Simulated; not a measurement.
**NaLaS2 (P4/mmm): a single-point run**

The task is a single-point run on NaLaS2 (P4/mmm). The structure is shown as the input types it.

Method: DFT PBE, scalar-relativistic, plane waves, PAW.

## (1) The structure to begin with

Symmetry: P4/mmm, No. 123, tetragonal system. Conventional cell: a = 2.941 Å, b = 2.941 Å, c = 3.959 Å, α = 90.00°, β = 90.00°, γ = 90.00°. Around La (site symmetry 4/mmm) lie 6 S at 1.98 to 2.08 Å. Na (site symmetry 4/mmm) is surrounded by 6 S at 1.98 to 2.08 Å. S (site symmetry 4/mmm) has 2 Na at 1.98 Å and 4 La at 2.08 Å as nearest neighbours. S (site symmetry 4/mmm) is surrounded by 2 La at 1.98 Å and 4 Na at 2.08 Å.

Structure file:

```
La Na S
1.0
     2.94138    0.00000    0.00000
     0.00000    2.94138    0.00000
     0.00000    0.00000    3.95893
La Na S
1 1 2
Direct
  0.50000 0.50000 0.50000
  0.00000 0.00000 0.00000
  0.00000 0.00000 0.50000
  0.50000 0.50000 0.00000
```

## (2) The run

The input, input.yaml:

```yaml
crystal:
  lattice:
    - [2.94137911, 0.0, 0.0]
    - [0.0, 2.94137911, 0.0]
    - [0.0, 0.0, 3.95892784]
  atoms:
    - { symbol: La, position: [0.5, 0.5, 0.5] }
    - { symbol: Na, position: [0.0, 0.0, 0.0] }
    - { symbol: S, position: [0.0, 0.0, 0.5] }
    - { symbol: S, position: [0.5, 0.5, 0.0] }
basis:
  ecutwfc: 420
  ecutrho_ratio: 4
kpoints:
  mp_grid: { grid: [6, 6, 4] }
hamiltonian:
  xc: pbe
scf:
  occupations: { method: gaussian, width: 0.05 }
  max_iter: 75
output:
  forces: true
  stress: true
```

Command:

```
dft run input.yaml --threads 4 --pin off --max-ram 6144MiB --backend cpu --events-out ev --progress --plain --runs-dir out
```

Q: Will this input give a usable result? If not, why, and what should change?

The run converged and reported no error. It gives a pressure of 390 GPa, which is large; a structure far from rest gives such values too, whatever the setting.

The structure was scaled down until the atoms press into each other. The shortest distance in the input is 1.98 Å, between atoms 1 (La) and 4 (S).

The cure: use the intended lattice or bond lengths.

Cost: of two timed runs behind this (inputs of 4 atoms), the shorter took 0.63 s of wall time and the longer 1.1 s, on 4 threads of Arm Neoverse V1. Among them: PBE single point, 1.1 s. The hosts were shared with other jobs. The program was a development build.
